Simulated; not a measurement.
Crystal: LiSn.

```xyz
6
Lattice="5.1700 0.0000 0.0000 0.0000 3.1800 0.0000 -1.9379 0.0000 7.4935" Properties=species:S:1:pos:R:3 pbc="T T T"
Sn    0.0000    0.0000    0.0000
Sn    3.3013    0.0000    2.5478
Sn   -0.0693    0.0000    4.9457
Li    2.5850    1.5900    0.0000
Li    2.5235    1.5900    4.9757
Li    0.7086    1.5900    2.5178
```

```yaml
Program: an electronic-structure code
Task: single point
Functional: PBE
Potentials_or_basis: built-in PAW
Cutoff: "420 eV (not typed: the program's choice for these potentials)"
k_mesh: 6 × 8 × 4
Occupations: fermi-dirac, width 0.05 eV
Spin: no spin polarisation
```

On this cell: pressure 1.0 GPa; largest force 0.236 eV/Å; band gap on the k mesh none (metal or under the smearing width).

The same run follows on a disturbed copy (atoms moved at random, drawn with an rms of 0.05 Å):

```
Sn Li
1.0
     5.17000    0.00000    0.00000
     0.00000    3.18000    0.00000
    -1.93794    0.00000    7.49346
Sn Li
3 3
Direct
  0.99307 0.99819 0.99716
  0.76785 0.99042 0.34374
  0.23088 0.00085 0.66403
  0.49618 0.49545 0.99252
  0.73054 0.50231 0.66307
  0.25762 0.52089 0.33468
```

Q: What does the disturbed cell give?

A: The energy (extrapolated to zero smearing) moves by +2.7 meV/atom; pressure 1.2 GPa; largest force 0.344 eV/Å; band gap on the k mesh none (metal or under the smearing width).

Forces on the atoms (eV/Å):
```
Sn   0.025  0.014  0.079
Sn  -0.280  0.085 -0.180
Sn   0.249  0.008 -0.009
Li  -0.027  0.005  0.092
Li  -0.143 -0.023  0.101
Li   0.176 -0.089 -0.083
```

Stress tensor (GPa, compression positive):
```
 0.67 -0.06 -0.47
-0.06  1.88 -0.01
-0.47 -0.01  0.91
```

Of two timed runs behind this (PBE single point; inputs of 6 atoms), the shorter needed 10 s of wall time and the longer 27 s, on one thread of Intel Xeon at 2.3 GHz. Launch command: `dft run input.yaml --threads 1 --pin off --max-ram 3584MiB --backend cpu --events-out ev --progress --plain --runs-dir out`. The hosts were shared, and the program was a development build.
